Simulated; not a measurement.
**Structures of NaNiO$_{2}$: which is lowest?**

Plane-wave DFT with scalar-relativistic PAW potentials, cutoff 420 eV, Γ-centred meshes chosen by cell and gap, Gaussian smearing with energies taken to zero width. Every cell was relaxed (cell and atoms) in a run of its own, within the symmetry of its start. Functional: PBEsol.

Relaxed structures (starts from databases or built by putting these elements on another compound's sites):
A. C2/m, 4 atoms in the computed cell, a = 5.352 Å, b = 2.831 Å, c = 5.517 Å, β = 110.8°; sites (symmetry × multiplicity) Na 2/m × 2, Ni 2/m × 2, O m × 4; start: database
B. R-3m, 4 atoms in the computed cell, a = 2.951 Å, c = 15.457 Å; sites (symmetry × multiplicity) Na -3m × 3, Ni -3m × 3, O 3m × 6; start: database

Question: Rank them by energy. Could pressure change the order?

Answer:
| structure | group | E − E(lowest) (meV/atom) | V (Å³/atom) | gap on mesh (eV) |
| --- | --- | --- | --- | --- |
| A | C2/m | 0.0 | 9.77 | 0.00 |
| B | R-3m | 6.6 | 9.71 | 0.00 |

A is lowest, 7 meV/atom under B. The two lowest differ in volume by under 3 %, too little for a first-order estimate of what pressure does to that pair (other pairs aren't weighed here); with rigid cells even 3 % in favour of the higher one would need about 4 GPa. Other structures may lie lower than all of these, and vibrations aren't counted.

The cell holds one magnetic atom, so it can only be ferromagnetic; an antiferromagnetic order may lie lower. Magnetic cells started from one order each; another order can shift an energy by tens of meV per atom.

Time and hardware: of two timed runs behind this (PBEsol cell relaxation; inputs of 4 atoms), the shorter needed 5.1 min of wall time and the longer 16 min, on one thread of AMD EPYC (Zen 3) or Intel Xeon Platinum 8488C (Sapphire Rapids). Launch command: `dft run input.yaml --threads 1 --pin off --max-ram 2560MiB --backend cpu --events-out ev --progress --plain --runs-dir out`. The hosts were shared, so the times are rough. The program was a development build.
